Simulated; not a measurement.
Runs of the program on Sb2Au. The structure is cubic, space group Fm-3m (No. 225). The conventional cell has a = 6.656 Å, b = 6.656 Å, c = 6.656 Å, α = 90.00°, β = 90.00°, γ = 90.00°. Au (site symmetry m-3m) has 8 Sb at 2.88 Å as nearest neighbours. Around Sb (site symmetry -43m) lie 4 Au at 2.88 Å.

| task | level | U | cell | cutoff (eV) | hubbard projectors | double counting | gap on the mesh (eV) | pressure (GPa) | relaxed volume (Å³/atom) |
| --- | --- | --- | --- | --- | --- | --- | --- | --- | --- |
| relaxation of cell and atoms | r2SCAN | - | relaxed | 500 | - | - | none | 0.0 | (b) |
| projected density of states | r2SCAN+U | Au d U = 6 eV | as given | 500 | ortho-atomic (the default) | fll (the default) | none | 9.3 | - |
| projected density of states | r2SCAN+U | Au d U = 4 eV | as given | 500 | ortho-atomic (the default) | fll (the default) | none | 8.8 | - |
| relaxation of cell and atoms | RPBE | - | relaxed | 420 | - | - | none | 0.0 | 27.87 |
| relaxation of cell and atoms | revPBE | - | relaxed | 420 | - | - | none | 0.0 | (a) |

Alike in all rows: potentials or basis built-in PAW; no spin polarisation; k mesh 7 × 7 × 7; smearing fermi-dirac 0.05 eV.

Task: Fill in the values left out.

Result: (a) 27.66; (b) 26.67.

Caveats: the PAW data sets come from PBE, with cores solved anew for the run's functional, which leaves a small shift of forces and pressure; the plane-wave basis is chosen anew once the cell has moved, so the energies of steps on either side of that aren't comparable (some runs); U without spin polarisation on a metal has little footing (some runs); the U is typed as a test and isn't derived for this compound (some runs); the density of states is complete only up to the lowest level of the last band computed (some runs).

A k mesh can miss the band edges, and the runs leave out spin-orbit coupling on Au, Sb.

A gap of «none» marks a metal or a gap under the smearing width.

Timing: 5 timed runs behind this (inputs of 3 atoms) took 7.1 to 15 s of wall time each (median 8.1 s), on 2 threads of Arm Neoverse V2. Among them: RPBE cell relaxation, 7.1 s; revPBE cell relaxation, 7.4 s; r2SCAN cell relaxation, 15 s. Launch command: `dft run input.yaml --threads 2 --pin off --max-ram 5632MiB --backend cpu --events-out ev --progress --plain --runs-dir out`. This isn't a like-for-like benchmark. The hosts were shared with other jobs. The program was a development build.
